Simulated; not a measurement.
**One structure, 3 elements: TiB, ZrB, HfB**

Plane-wave DFT with scalar-relativistic PAW potentials, cutoff 420 eV, Γ-centred meshes chosen by cell and gap, Gaussian smearing with energies taken to zero width. Every cell was relaxed (cell and atoms) in a run of its own, within the symmetry of its start. Functional: PBE.

All members share space group Fm-3m and the same sites; only the element on one set of sites changes (Ti, Zr, Hf). Members needn't be the stable form of their composition. Energies over the elements, where given, are against the elements' standard states in the same functional (H₂, N₂, O₂ and halogens uncorrected, Hg as a solid). The first member:

Space group Fm-3m (No. 225). a = 4.531 Å, b = 4.531 Å, c = 4.531 Å, α = 90.00°, β = 90.00°, γ = 90.00°
| atom | site | symmetry | x | y | z |
| --- | --- | --- | --- | --- | --- |
| Ti | 4a | m-3m | 0.0000 | 0.0000 | 0.0000 |
| B | 4b | m-3m | 0.5000 | 0.0000 | 0.0000 |

```tsv
compound	V (Å³/atom)	a (Å)	energy over elements (eV/atom)
TiB	11.63	4.531	-0.325
HfB	14.12	4.834	-0.417
```

Problem. Predict the member with Zr.

Solution. V (Å³/atom) 14.74, a (Å) 4.904, energy over elements (eV/atom) -0.392. Interpolating linearly in period between Ti and Hf would give 12.87 Å³/atom (12.7 % too small), with -0.371 eV/atom over the elements. Over the whole series the volume has no steady trend down the group (least for Ti); all are metallic on the mesh; binding against the elements strengthens. Hf is no larger than Zr here (14.12 against 14.74 Å³/atom), as one expects from the lanthanide contraction and relativistic shrinking of 6s.

Spin-orbit coupling is left out, which matters for the bands of heavy elements.

Cost: 7 timed runs behind this (inputs of 2 to 12 atoms) needed 0.82 to 97 s of wall time each (median 11 s), on 1 to 8 threads of Arm Neoverse V2 (where recorded). Launch command of the longest: `dft run input.yaml --threads 1 --pin off --max-ram 2560MiB --backend cpu --events-out ev --progress --plain --runs-dir out`. Some hosts were shared, and the program was a development build.
